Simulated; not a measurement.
A plane-wave DFT run (scalar-relativistic PAW potentials unless the input names others): input and command.

```yaml
crystal:
  lattice:
    - [-2.6699673, 2.63111618, 2.65946912]
    - [2.6437873, -2.65127478, 2.65344772]
    - [2.68321438, 2.66452186, -2.67962772]
  atoms:
    - { symbol: K, position: [0.0, 0.0, 0.0] }
basis:
  ecutwfc: "30 meV"
kpoints:
  mp_grid: { grid: [10, 10, 10] }
hamiltonian:
  xc: pbesol
scf:
  occupations: { method: gaussian, width: 0.1 }
  max_iter: 100
output:
  forces: true
  eigenvalues: true
  stress: true
```

```bash
dft run input.yaml --threads 1 --pin off --max-ram 1331MiB --backend cpu --events-out ev --progress --plain --runs-dir out
```

Problem. What is wrong with this input?

Solution. The program refuses it, because of a cutoff in the wrong unit (basis.ecutwfc: 420 → "30 meV"). With the sound run's settings it is accepted.

Abridged log:
```
Error: inconsistent input (basis.ecutwfc, kpoints): the smallest per-k basis holds n_pw = 0 plane waves (k-point 1, counted from 0 among those solved) but the deck needs at least 6 band(s) per channel, and no run solves more bands than the smallest per-k basis has plane waves; raise basis.ecutwfc until the smallest per-k basis, which caps the automatic band count, holds at least 6 plane waves
```